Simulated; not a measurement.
ZnCl2 (started from an entry of an open crystallographic database), relaxed with r2SCAN+rVV10, was run in a plane-wave code under altered settings. All numbers are computed, without spin polarisation but where a row says otherwise.

```xyz
3
Lattice="1.7673 1.0203 5.8091 -1.7673 1.0203 5.8091 0.0000 -2.0407 5.8091" Properties=species:S:1:pos:R:3 pbc="T T T"
Zn    0.0000    0.0000    0.0000
Cl    0.0000    0.0000    4.4461
Cl    0.0000    0.0000   12.9812
```

The base run's other keys:
```yaml
kpoints:
  mp_grid: { grid: [4, 4, 4] }
hamiltonian:
  xc: hse06
scf:
  occupations: { method: fixed }
  n_extra_bands: 4
```

It takes 14 iterations with 1219 plane waves at 420 eV and 13 k points, and leaves a mean stress of +1.88 GPa. The gap over this mesh is 5.878 eV.

Outcomes, with energy and stress as changes against the base:

| setting | outcome | ΔF (meV/atom) | Δ mean stress (GPa) | gap on the mesh (eV) | iterations |
| --- | --- | --- | --- | --- | --- |
| scf.exx.singularity: none | converged | -0.2 | 0.0 | 5.879 | 14 |
| PBE hybrid, exx coeff -0.2, omega 0.2078 1/Å | refused | – | – | – | – |
| PBE hybrid, exx coeff 0.1, unscreened | converged | – | +0.7 | 5.224 | 14 |
| PBE hybrid, exx coeff 0.35, unscreened | converged | – | -0.6 | 7.534 | 16 |
| accuracy: low | converged | 0.0 | 0.0 | 5.878 | 14 |
| scf.occupations: gaussian 0.05 | converged | 0.0 | 0.0 | 5.878 | 14 |

A dash marks a value that wasn't obtained or can't be compared. Stress is positive in compression.

- PBE hybrid, exx coeff -0.2, omega 0.2078 1/Å. The program doesn't start. Error: invalid value for `hamiltonian.xc.exx.coeff`: must be finite and in (0, 1]; got -0.2
- PBE hybrid, exx coeff 0.1, unscreened. That is 10 % exact exchange, at all ranges, against HSE06's 25 % screened at 0.208 1/Å. The mean stress moves by +0.7 GPa and the gap on the mesh by -0.654 eV (to 5.224). Totals of different functionals aren't comparable.
- PBE hybrid, exx coeff 0.35, unscreened. That is 35 % exact exchange, at all ranges, against HSE06's 25 % screened at 0.208 1/Å. The mean stress moves by -0.6 GPa and the gap on the mesh by +1.656 eV (to 7.534). Totals of different functionals aren't comparable.

Within 1 meV an atom, 0.1 GPa and 0.005 eV of the base stay: scf.exx.singularity: none; accuracy: low; scf.occupations: gaussian 0.05.

The stress of a hybrid is loosely converged in these runs.

The meshes of the hybrids are coarse, so their gaps aren't converged to the digits shown.

Timing: 6 of the runs behind this (inputs of 3 atoms) took 10 to 12 s of wall time each (median 11 s), on 4 threads (processor not recorded). For example: HSE06 single point, 11 s. Launch command: `dft run input.yaml --threads 4 --pin off --max-ram 3686MiB --backend cpu --events-out ev --progress --plain --runs-dir out`. The program was a development build.
